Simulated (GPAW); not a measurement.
A run of GPAW 26.7.0:

The input run.py:

```python
from ase import Atoms
from ase.eos import EquationOfState
from ase.io import Trajectory
from ase.units import GPa
from gpaw import GPAW, PW

atoms = Atoms(['Pd', 'Pd', 'Pd', 'Pd', 'Ge', 'Ge', 'Ge', 'Ge'],
              cell=[[5.782, 0.0, 0.0],
                    [0.0, 3.481, 0.0],
                    [0.0, 0.0, 6.259]],
              scaled_positions=[[0.495, 0.75, 0.334],
                                [0.505, 0.25, 0.666],
                                [0.005, 0.25, 0.834],
                                [0.995, 0.75, 0.166],
                                [0.31, 0.75, 0.925],
                                [0.69, 0.25, 0.075],
                                [0.19, 0.25, 0.425],
                                [0.81, 0.75, 0.575]],
              pbc=True)

traj = Trajectory('eos.traj', 'w')
volumes, energies = [], []
for x in [0.94, 0.96, 0.98, 1.0, 1.02, 1.04, 1.06]:
    a = atoms.copy()
    a.set_cell(atoms.cell * x**(1 / 3), scale_atoms=True)
    calc = GPAW(mode=PW(600),
                xc='LDA',
                kpts={'size': (3, 5, 3), 'gamma': True},
                occupations={'name': 'fermi-dirac', 'width': 0.05},
                nbands=68,
                convergence={'density': 1e-05, 'energy': 1e-05},
                maxiter=150,
                txt=f'eos-{x:.2f}.txt')
    a.calc = calc
    energies.append(a.get_potential_energy(force_consistent=True))
    volumes.append(a.get_volume())
    p = -a.get_stress()[:3].mean() / GPa
    calc.write(f'eos-{x:.2f}.gpw')
    traj.write(a)
    print(f'{x:.2f} {volumes[-1]:10.4f} A^3 {energies[-1]:14.6f} eV {p:9.3f} GPa', flush=True)

v0, e0, B = EquationOfState(volumes, energies, eos='birchmurnaghan').fit()
print(f'V0 = {v0:.4f} A^3, E0 = {e0:.6f} eV, B0 = {B / GPa:.2f} GPa')
```

Potentials or basis: the program's PAW data sets (release 1.2.1) made for this functional, pw.

Command:

```sh
$ OMP_NUM_THREADS=1 python run.py
```

Hardware: 1 thread of AMD EPYC 9R45 96-Core Processor (Zen 5), on a shared host.

How long does it take, and how much memory?

Run time: 8.4 min on 1 thread of AMD EPYC 9R45 96-Core Processor (Zen 5), on a shared host, peak memory 0.57 GiB. Counts: scf iterations 91, plane waves 3970, bands 68, k points 23.
